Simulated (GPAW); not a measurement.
# PbS (Galena) (Fm-3m) in GPAW: further runs, part 2 of 3

GPAW 26.7.0. The steps go on from the part before.

### 3 Dielectric tensor, GLLB-SC

run.py

```python
import numpy as np
from ase.dft.bandgap import bandgap
from ase.io import read, write
from gpaw import GPAW, PW
from gpaw.response.df import DielectricFunction

atoms = read('PbS.cif')

calc = GPAW(mode=PW(500),
            xc='GLLBSC',
            kpts={'size': (6, 6, 6), 'gamma': True},
            occupations={'name': 'fermi-dirac', 'width': 0.001},
            nbands=19,
            convergence={'density': 1e-06},
            maxiter=150,
            txt='gpaw.txt')
atoms.calc = calc
energy = atoms.get_potential_energy()
calc.write('gs.gpw')
write('result.traj', atoms)
print('Fermi level:', round(calc.get_fermi_level(), 4), 'eV')
print(f'Gap: {bandgap(calc)[0]:.4f} eV, direct: {bandgap(calc, direct=True)[0]:.4f} eV')

for size in [(14, 14, 14), (20, 20, 20)]:
    name = 'x'.join(str(n) for n in size)
    dense = calc.fixed_density(kpts={'size': size, 'gamma': True},
                               nbands=40, convergence={'bands': 34},
                               update_fermi_level=True, txt=f'dense-{name}.txt')
    dense.write(f'{name}.gpw', mode='all')
    df = DielectricFunction(f'{name}.gpw', frequencies=np.array([0.0]), hilbert=False, eta=0.001,
                            ecut=60, nbands=34, intraband=False, txt=f'df-{name}.txt')
    for xc in ['RPA', 'LR0.1', 'ALDA']:
        for direction in ['x', 'y', 'z', [0, 1, 1], [1, 0, 1], [1, 1, 0]]:
            e0, e = df.get_macroscopic_dielectric_constant(xc=xc, direction=direction)
            print(f'{name} {xc} {direction}: {e0:.4f} without, {e:.4f} with local fields')
```

PbS.cif

```cif
data_PbS
_cell_length_a 4.19420387
_cell_length_b 4.19420387
_cell_length_c 4.19420387
_cell_angle_alpha 60.00000000
_cell_angle_beta 60.00000000
_cell_angle_gamma 60.00000000
_space_group_name_H-M_alt 'P1'
_space_group_name_Hall 'P 1'
_space_group_IT_number 1
loop_
_space_group_symop_operation_xyz
'x,y,z'
loop_
_atom_site_label
_atom_site_type_symbol
_atom_site_symmetry_multiplicity
_atom_site_Wyckoff_symbol
_atom_site_fract_x
_atom_site_fract_y
_atom_site_fract_z
_atom_site_occupancy
Pb1 Pb 1 a 0.0000000000 0.0000000000 0.0000000000 1
S1 S 1 a 0.5000000000 0.5000000000 0.5000000000 1
```

Potentials or basis: the program's PAW data sets (release 1.2.1) made for this functional, pw.

Command:

```sh
$ OMP_NUM_THREADS=1 python run.py
```

gpaw.txt:

```text
___ ___ ___ _ _ _
 |   |   |_  | | | |
 | | | | | . | | | |
 |__ |  _|___|_____|  26.7.0
 |___|_|

Input parameters:
  convergence: {density: 1e-06}
  kpts: {gamma: True,
         size: (6, 6, 6)}
  maxiter: 150
  mode: {ecut: 500.0,
         name: pw}
  nbands: 19
  occupations: {name: fermi-dirac,
                width: 0.001}
  xc: GLLBSC

System changes: positions, numbers, cell, pbc, initial_charges, initial_magmoms

Initialize ...

species:
  Pb:
    name:    Lead
    Z:       82.0
    valence: 14
    core:    68
    charge:  0.0  # [|e|]
    compensation charges:
      type: gauss
      rc: 0.38  # [Å]
      lmax: 2
    cutoffs:
      filter: 2.36  # [Å]
      core: 2.43  # [Å]
    projectors
    | kind |    occ | energy [eV] | rcut [Å] |
    |------|--------|-------------|----------|
    |   6s |  2.000 |     -13.011 |    1.259 |
    |   6p |  2.000 |      -4.841 |    1.275 |
    |   5d | 10.000 |     -22.546 |    1.217 |
    |    s |        |      14.200 |    1.259 |
    |    p |        |      22.370 |    1.275 |
    |    d |        |       4.665 |    1.217 |

    Using partial waves for Pb as LCAO basis

  S:
    name:    Sulfur
    Z:       16.0
    valence: 6
    core:    10
    charge:  0.0  # [|e|]
    compensation charges:
      type: gauss
      rc: 0.24  # [Å]
      lmax: 2
    cutoffs:
      filter: 1.77  # [Å]
      core: 1.66  # [Å]
    projectors
    | kind |    occ | energy [eV] | rcut [Å] |
    |------|--------|-------------|----------|
    |   3s |  2.000 |     -20.260 |    0.974 |
    |   3p |  4.000 |     -10.120 |    0.979 |
    |    s |        |       6.952 |    0.974 |
    |    p |        |      17.091 |    0.979 |
    |    d |        |       0.000 |    0.900 |

    Using partial waves for S as LCAO basis

Reference energy: -577966.790379  # eV

Spin-paired calculation

Convergence criteria:
 Maximum [total energy] change in last 3 cyles: 0.0005 eV / valence electron
 Maximum integral of absolute [dens]ity change: 1e-06 electrons / valence electron
 Maximum integral of absolute [eigenst]ate change: 4e-08 eV^2 / valence electron
 Maximum number of scf [iter]ations: 150
 (Square brackets indicate name in SCF output, whereas a 'c' in
 the SCF output indicates the quantity has converged.)

Symmetries present (total): 48

  ( 1  0  0)  ( 1  0  0)  ( 1  0  0)  ( 1  0  0)  ( 1  0 -1)  ( 1  0 -1)
  ( 1  0 -1)  ( 1 -1  0)  ( 0  1  0)  ( 0  0  1)  ( 1  0  0)  ( 1 -1  0)
  ( 1 -1  0)  ( 1  0 -1)  ( 0  0  1)  ( 0  1  0)  ( 1 -1  0)  ( 1  0  0)

  ( 1  0 -1)  ( 1  0 -1)  ( 1 -1  0)  ( 1 -1  0)  ( 1 -1  0)  ( 1 -1  0)
  ( 0  1 -1)  ( 0  0 -1)  ( 1  0  0)  ( 1  0 -1)  ( 0 -1  1)  ( 0 -1  0)
  ( 0  0 -1)  ( 0  1 -1)  ( 1  0 -1)  ( 1  0  0)  ( 0 -1  0)  ( 0 -1  1)

  ( 0  1  0)  ( 0  1  0)  ( 0  1  0)  ( 0  1  0)  ( 0  1 -1)  ( 0  1 -1)
  ( 1  0  0)  ( 0  1 -1)  ( 0  0  1)  (-1  1  0)  ( 1  0 -1)  ( 0  1  0)
  ( 0  0  1)  (-1  1  0)  ( 1  0  0)  ( 0  1 -1)  ( 0  0 -1)  (-1  1  0)

  ( 0  1 -1)  ( 0  1 -1)  ( 0  0  1)  ( 0  0  1)  ( 0  0  1)  ( 0  0  1)
  ( 0  0 -1)  (-1  1  0)  ( 1  0  0)  ( 0  1  0)  ( 0 -1  1)  (-1  0  1)
  ( 1  0 -1)  ( 0  1  0)  ( 0  1  0)  ( 1  0  0)  (-1  0  1)  ( 0 -1  1)

  ( 0  0 -1)  ( 0  0 -1)  ( 0  0 -1)  ( 0  0 -1)  ( 0 -1  1)  ( 0 -1  1)
  ( 1  0 -1)  ( 0  1 -1)  ( 0 -1  0)  (-1  0  0)  ( 1 -1  0)  ( 0  0  1)
  ( 0  1 -1)  ( 1  0 -1)  (-1  0  0)  ( 0 -1  0)  ( 0 -1  0)  (-1  0  1)

  ( 0 -1  1)  ( 0 -1  1)  ( 0 -1  0)  ( 0 -1  0)  ( 0 -1  0)  ( 0 -1  0)
  ( 0 -1  0)  (-1  0  1)  ( 1 -1  0)  ( 0  0 -1)  ( 0 -1  1)  (-1  0  0)
  ( 1 -1  0)  ( 0  0  1)  ( 0 -1  1)  (-1  0  0)  ( 1 -1  0)  ( 0  0 -1)

  (-1  1  0)  (-1  1  0)  (-1  1  0)  (-1  1  0)  (-1  0  1)  (-1  0  1)
  ( 0  1  0)  ( 0  1 -1)  (-1  0  1)  (-1  0  0)  ( 0  0  1)  ( 0 -1  1)
  ( 0  1 -1)  ( 0  1  0)  (-1  0  0)  (-1  0  1)  ( 0 -1  1)  ( 0  0  1)

  (-1  0  1)  (-1  0  1)  (-1  0  0)  (-1  0  0)  (-1  0  0)  (-1  0  0)
  (-1  1  0)  (-1  0  0)  ( 0  0 -1)  ( 0 -1  0)  (-1  1  0)  (-1  0  1)
  (-1  0  0)  (-1  1  0)  ( 0 -1  0)  ( 0  0 -1)  (-1  0  1)  (-1  1  0)

216 k-points: 6 x 6 x 6 Monkhorst-Pack grid + [1/12,1/12,1/12]
16 k-points in the irreducible part of the Brillouin zone
       k-points in crystal coordinates                weights
   0:     0.00000000    0.00000000    0.00000000          1/216
   1:     0.16666667    0.16666667    0.00000000          6/216
   2:     0.16666667    0.16666667    0.16666667          8/216
   3:     0.33333333    0.16666667    0.16666667         12/216
   4:     0.33333333    0.33333333   -0.33333333         12/216
   5:     0.33333333    0.33333333    0.00000000          6/216
   6:     0.33333333    0.33333333    0.16666667         24/216
   7:     0.33333333    0.33333333    0.33333333          8/216
   8:     0.50000000    0.33333333   -0.33333333         24/216
   9:     0.50000000    0.33333333   -0.16666667         12/216
          ...
  15:     0.50000000    0.50000000    0.50000000          4/216

Wave functions: Plane wave expansion
  Cutoff energy: 500.000 eV
  Number of coefficients (min, max): 1298, 1363
  Pulay-stress correction: 0.000000 eV/Ang^3 (de/decut=0.000000)
  Using FFTW library
  ScaLapack parameters: grid=1x1, blocksize=None
  Wavefunction extrapolation:
    Improved wavefunction reuse through dual PAW basis

Occupation numbers: Fermi-Dirac:
  width: 0.0010  # eV

Eigensolver
   Davidson(niter=2)

Densities:
  Coarse grid: 24*24*24 grid
  Fine grid: 48*48*48 grid
  Total Charge: 0.000000

Density mixing:
  Method: separate
  Backend: msr1
  Linear mixing parameter: 0.05
  old densities: 10
  Width of damping distribution: 1.1
  Damping of long wavelength oscillations: 20

Hamiltonian:
  XC and Coulomb potentials evaluated on a 48*48*48 grid
  Using the GLLBSC Exchange-Correlation functional
  External potential:
    NoExternalPotential

XC parameters: GLLBSC functional being used consists of
  -----------------------------------------------------------------------
  | Weight | Module     | Description                                   |
  -----------------------------------------------------------------------
  |  1.000 | SCREENING  | GGA_X_PBE_SOL with 2 nearest neighbor stencil |
  |  1.000 | RESPONSE   | eps=0.0500 eV                                 |
  |  1.000 | XC         | GGA_C_PBE_SOL with 2 nearest neighbor stencil |
  -----------------------------------------------------------------------

Number of atoms: 2
Number of atomic orbitals: 13
Number of bands in calculation: 19
Number of valence electrons: 20
Bands to converge: occupied

... initialized

Initializing position-dependent things.

Density initialized from atomic densities
Creating initial wave functions:
  13 bands from LCAO basis set
  6 bands from random numbers

                   S

       Pb

Atomic positions and initial magnetic moments

Positions:
   0 Pb     0.000000    0.000000    0.000000    ( 0.0000,  0.0000,  0.0000)
   1 S      4.194204    2.421525    1.712277    ( 0.0000,  0.0000,  0.0000)

Unit cell:
           periodic     x           y           z      points  spacing
  1. axis:    yes    4.194204    0.000000    0.000000    24     0.1427
  2. axis:    yes    2.097102    3.632287    0.000000    24     0.1427
  3. axis:    yes    2.097102    1.210762    3.424553    24     0.1427

  Lengths:   4.194204   4.194204   4.194204
  Angles:   60.000000  60.000000  60.000000

Effective grid spacing dv^(1/3) = 0.1557

iter:   1   -11.351543
iter:   2   -10.842398   -0.94  -1.07
iter:   3    -9.944829   -1.89  -1.11
iter:   4    -9.720019   -2.42  -1.50
iter:   5    -9.872686   -2.07  -1.63
iter:   6    -9.632220   -2.65  -1.61
iter:   7    -9.622706   -3.70  -2.30
iter:   8    -9.622281c  -4.31  -2.18
iter:   9    -9.618862c  -4.67  -2.42
iter:  10    -9.624917c  -3.95  -2.52
iter:  11    -9.624130c  -5.57  -3.57
iter:  12    -9.617969c  -5.89  -3.54
iter:  13    -9.622758c  -6.34  -3.46
iter:  14    -9.622248c  -7.22  -4.23
iter:  15    -9.622689c  -7.43c -4.77
iter:  16    -9.622362c  -8.18c -4.69
iter:  17    -9.622296c  -9.09c -5.09
iter:  18    -9.622285c  -9.53c -5.06
iter:  19    -9.622268c -10.31c -5.60
iter:  20    -9.622272c -11.13c -5.97
iter:  21    -9.622264c -11.11c -6.08c

Converged after 21 iterations.

Dipole moment: (0.000000, 0.000000, -0.000000) |e|*Ang

Energy contributions relative to reference atoms: (reference = -577966.790379)

Kinetic:        +45.735298
Potential:      -43.512013
External:        +0.000000
XC:             -11.864630
Entropy (-ST):   -0.000000
Local:           +0.019082
SIC:             +0.000000
--------------------------
Free energy:     -9.622264
Extrapolated:    -9.622264

GLLBSC response reference energy: 5.60565 eV (from HOMO)

Showing only first 2 kpts
 Kpt  Band  Eigenvalues  Occupancy
  0     8      3.34562    2.00000
  0     9      3.34562    2.00000
  0    10     11.13730    0.00000
  0    11     11.13730    0.00000

  1     8      3.03352    2.00000
  1     9      4.42799    2.00000
  1    10      8.28240    0.00000
  1    11     10.69687    0.00000

Fermi level: 5.79907

Gap: 0.719 eV
Transition (v -> c):
  (s=0, k=15, n=9, [0.50, 0.50, 0.50]) -> (s=0, k=15, n=10, [0.50, 0.50, 0.50])
No difference between direct/indirect transitions
Writing to gs.gpw (mode='')
```

Run time: 6.8 min. Hardware: 1 thread of Intel Xeon Platinum 8488C (Sapphire Rapids), shared host; peak memory 1.1 GiB.

What came out:

| Item | Value |
| --- | --- |
| Band gap on the k mesh, Kohn-Sham part alone | 0.72 eV, direct |
| Electronic dielectric tensor (diagonal) | 11.99 |

Electronic dielectric tensor:
```
11.99  0.00  0.00
 0.00 11.99  0.00
 0.00  0.00 11.99
```

Caveat: a model potential gives levels but no total energy; the long-wavelength limit can be off by a per cent or two; response on these states lacks terms of the Hamiltonian; spin-orbit coupling is left out, which as a rule narrows the gap of such compounds by several tenths of an eV.

### 4 Optical spectrum, GLLB-SC

run.py

```python
from ase.dft.bandgap import bandgap
from ase.io import read, write
from gpaw import GPAW, PW
from gpaw.response.df import DielectricFunction

atoms = read('PbS.cif')

calc = GPAW(mode=PW(500),
            xc='GLLBSC',
            kpts={'size': (6, 6, 6), 'gamma': True},
            occupations={'name': 'fermi-dirac', 'width': 0.05},
            nbands=19,
            convergence={'density': 1e-06},
            maxiter=75,
            txt='gpaw.txt')
atoms.calc = calc
energy = atoms.get_potential_energy()
calc.write('gs.gpw')
write('result.traj', atoms)
print('Fermi level:', round(calc.get_fermi_level(), 4), 'eV')
print(f'Gap: {bandgap(calc)[0]:.4f} eV, direct: {bandgap(calc, direct=True)[0]:.4f} eV')

dense = calc.fixed_density(kpts={'size': (3, 3, 3), 'gamma': True},
                           nbands=48, convergence={'bands': 42},
                           update_fermi_level=True, txt='dense.txt')
dense.write('dense.gpw', mode='all')

df = DielectricFunction('dense.gpw', frequencies={'type': 'nonlinear', 'domega0': 0.05, 'omega2': 5},
                        eta=0.2, ecut=30, nbands=42, intraband=False, txt='df.txt')
for direction in ['x']:
    df.get_dielectric_function(xc='RPA', direction=direction, filename=f'df_{direction}.csv')
    e0, e = df.get_macroscopic_dielectric_constant(xc='RPA', direction=direction)
    print(f'{direction}: static eps {e0:.4f} without, {e:.4f} with local fields')
```

PbS.cif is that of step 3.

Potentials or basis: the program's PAW data sets (release 1.2.1) made for this functional, pw.

Command:

```sh
$ OMP_NUM_THREADS=1 python run.py
```

gpaw.txt:

```text
___ ___ ___ _ _ _
 |   |   |_  | | | |
 | | | | | . | | | |
 |__ |  _|___|_____|  26.7.0
 |___|_|

Input parameters:
  convergence: {density: 1e-06}
  kpts: {gamma: True,
         size: (6, 6, 6)}
  maxiter: 75
  mode: {ecut: 500.0,
         name: pw}
  nbands: 19
  occupations: {name: fermi-dirac,
                width: 0.05}
  xc: GLLBSC

System changes: positions, numbers, cell, pbc, initial_charges, initial_magmoms

Initialize ...

species:
  Pb:
    name:    Lead
    Z:       82.0
    valence: 14
    core:    68
    charge:  0.0  # [|e|]
    compensation charges:
      type: gauss
      rc: 0.38  # [Å]
      lmax: 2
    cutoffs:
      filter: 2.36  # [Å]
      core: 2.43  # [Å]
    projectors
    | kind |    occ | energy [eV] | rcut [Å] |
    |------|--------|-------------|----------|
    |   6s |  2.000 |     -13.011 |    1.259 |
    |   6p |  2.000 |      -4.841 |    1.275 |
    |   5d | 10.000 |     -22.546 |    1.217 |
    |    s |        |      14.200 |    1.259 |
    |    p |        |      22.370 |    1.275 |
    |    d |        |       4.665 |    1.217 |

    Using partial waves for Pb as LCAO basis

  S:
    name:    Sulfur
    Z:       16.0
    valence: 6
    core:    10
    charge:  0.0  # [|e|]
    compensation charges:
      type: gauss
      rc: 0.24  # [Å]
      lmax: 2
    cutoffs:
      filter: 1.77  # [Å]
      core: 1.66  # [Å]
    projectors
    | kind |    occ | energy [eV] | rcut [Å] |
    |------|--------|-------------|----------|
    |   3s |  2.000 |     -20.260 |    0.974 |
    |   3p |  4.000 |     -10.120 |    0.979 |
    |    s |        |       6.952 |    0.974 |
    |    p |        |      17.091 |    0.979 |
    |    d |        |       0.000 |    0.900 |

    Using partial waves for S as LCAO basis

Reference energy: -577966.790379  # eV

Spin-paired calculation

Convergence criteria:
 Maximum [total energy] change in last 3 cyles: 0.0005 eV / valence electron
 Maximum integral of absolute [dens]ity change: 1e-06 electrons / valence electron
 Maximum integral of absolute [eigenst]ate change: 4e-08 eV^2 / valence electron
 Maximum number of scf [iter]ations: 75
 (Square brackets indicate name in SCF output, whereas a 'c' in
 the SCF output indicates the quantity has converged.)

Symmetries present (total): 48

  ( 1  0  0)  ( 1  0  0)  ( 1  0  0)  ( 1  0  0)  ( 1  0 -1)  ( 1  0 -1)
  ( 1  0 -1)  ( 1 -1  0)  ( 0  1  0)  ( 0  0  1)  ( 1  0  0)  ( 1 -1  0)
  ( 1 -1  0)  ( 1  0 -1)  ( 0  0  1)  ( 0  1  0)  ( 1 -1  0)  ( 1  0  0)
[... 50 lines left out ...]
  ScaLapack parameters: grid=1x1, blocksize=None
  Wavefunction extrapolation:
    Improved wavefunction reuse through dual PAW basis

Occupation numbers: Fermi-Dirac:
  width: 0.0500  # eV

Eigensolver
   Davidson(niter=2)

Densities:
  Coarse grid: 24*24*24 grid
  Fine grid: 48*48*48 grid
  Total Charge: 0.000000

Density mixing:
  Method: separate
  Backend: msr1
  Linear mixing parameter: 0.05
  old densities: 10
  Width of damping distribution: 1.1
  Damping of long wavelength oscillations: 20

Hamiltonian:
  XC and Coulomb potentials evaluated on a 48*48*48 grid
  Using the GLLBSC Exchange-Correlation functional
  External potential:
    NoExternalPotential

XC parameters: GLLBSC functional being used consists of
  -----------------------------------------------------------------------
  | Weight | Module     | Description                                   |
  -----------------------------------------------------------------------
  |  1.000 | SCREENING  | GGA_X_PBE_SOL with 2 nearest neighbor stencil |
  |  1.000 | RESPONSE   | eps=0.0500 eV                                 |
  |  1.000 | XC         | GGA_C_PBE_SOL with 2 nearest neighbor stencil |
  -----------------------------------------------------------------------

Number of atoms: 2
Number of atomic orbitals: 13
Number of bands in calculation: 19
Number of valence electrons: 20
Bands to converge: occupied

... initialized

Initializing position-dependent things.

Density initialized from atomic densities
Creating initial wave functions:
  13 bands from LCAO basis set
  6 bands from random numbers

                   S

       Pb

Atomic positions and initial magnetic moments

Positions:
   0 Pb     0.000000    0.000000    0.000000    ( 0.0000,  0.0000,  0.0000)
   1 S      4.194204    2.421525    1.712277    ( 0.0000,  0.0000,  0.0000)

Unit cell:
           periodic     x           y           z      points  spacing
  1. axis:    yes    4.194204    0.000000    0.000000    24     0.1427
  2. axis:    yes    2.097102    3.632287    0.000000    24     0.1427
  3. axis:    yes    2.097102    1.210762    3.424553    24     0.1427

  Lengths:   4.194204   4.194204   4.194204
  Angles:   60.000000  60.000000  60.000000

Effective grid spacing dv^(1/3) = 0.1557

iter:   1   -11.351542
iter:   2   -10.842395   -0.94  -1.07
iter:   3    -9.944827   -1.89  -1.11
iter:   4    -9.720005   -2.42  -1.50
iter:   5    -9.872700   -2.07  -1.63
iter:   6    -9.632211   -2.65  -1.61
iter:   7    -9.622704   -3.70  -2.30
iter:   8    -9.622296c  -4.31  -2.18
iter:   9    -9.618872c  -4.67  -2.42
iter:  10    -9.624930c  -3.95  -2.52
iter:  11    -9.624144c  -5.57  -3.57
iter:  12    -9.617972c  -5.89  -3.54
iter:  13    -9.622772c  -6.34  -3.46
iter:  14    -9.622260c  -7.22  -4.23
iter:  15    -9.622700c  -7.43c -4.77
iter:  16    -9.622373c  -8.18c -4.69
iter:  17    -9.622307c  -9.09c -5.10
iter:  18    -9.622297c  -9.54c -5.07
iter:  19    -9.622280c -10.31c -5.61
iter:  20    -9.622284c -11.13c -5.97
iter:  21    -9.622276c -11.12c -6.09c

Converged after 21 iterations.

Dipole moment: (0.000000, 0.000000, -0.000000) |e|*Ang

Energy contributions relative to reference atoms: (reference = -577966.790379)

Kinetic:        +45.734557
Potential:      -43.511384
External:        +0.000000
XC:             -11.864524
Entropy (-ST):   -0.000023
Local:           +0.019087
SIC:             +0.000000
--------------------------
Free energy:     -9.622287
Extrapolated:    -9.622276

GLLBSC response reference energy: 5.60564 eV (from HOMO)

Showing only first 2 kpts
 Kpt  Band  Eigenvalues  Occupancy
  0     8      3.34560    2.00000
  0     9      3.34560    2.00000
  0    10     11.13729    0.00000
  0    11     11.13729    0.00000

  1     8      3.03350    2.00000
  1     9      4.42797    2.00000
  1    10      8.28238    0.00000
  1    11     10.69686    0.00000

Fermi level: 5.96516

Gap: 0.719 eV
Transition (v -> c):
  (s=0, k=15, n=9, [0.50, 0.50, 0.50]) -> (s=0, k=15, n=10, [0.50, 0.50, 0.50])
No difference between direct/indirect transitions
Writing to gs.gpw (mode='')
```

stdout:

```text
Fermi level: 5.9652 eV
Gap: 0.7190 eV, direct: 0.7190 eV
x: static eps 7.5272 without, 6.7547 with local fields
```

Wall time 22 s (1 thread of Intel Xeon Platinum 8488C (Sapphire Rapids), shared host); peak memory 0.29 GiB.

What came out:

| Item | Value |
| --- | --- |
| Band gap on the k mesh, Kohn-Sham part alone | 0.72 eV, direct |

Dielectric function (mean over the directions given):
```csv
energy (eV),real part,imaginary part
0.26,6.77,0.03
0.63,6.87,0.08
1.15,7.17,0.16
1.65,7.71,0.29
2.18,8.76,0.57
2.69,10.74,1.30
3.15,15.12,4.57
3.65,5.20,19.10
4.17,-0.21,4.61
4.64,6.42,5.94
5.23,0.52,7.80
5.65,-5.30,10.35
6.21,-2.28,3.03
6.68,-1.46,1.53
7.17,0.19,1.86
7.70,0.21,3.87
8.25,-0.12,1.90
8.83,0.53,1.26
9.45,0.53,3.39
10.10,-0.61,1.45
10.80,1.03,1.75
11.54,-1.00,1.50
12.33,-0.05,0.90
13.18,-0.27,1.40
14.08,0.25,0.56
15.06,0.12,0.97
16.11,0.24,0.45
17.24,0.62,0.57
18.47,0.67,0.35
19.81,0.89,0.89
```

Caveat: the k mesh is coarse (spacing up to 0.61 Å⁻¹), so the values aren't converged; a model potential gives levels but no total energy; with so narrow a direct gap the onset needs a denser k mesh; the long-wavelength limit can be off by a per cent or two; response on these states lacks terms of the Hamiltonian; spectra need much finer meshes, so this one isn't converged; independent-particle spectra lack excitons; spin-orbit coupling is left out, which as a rule narrows the gap of such compounds by several tenths of an eV; an odd mesh through Γ misses points on the zone boundary, where band edges often lie.

(Part 2 of 3 ends here.)
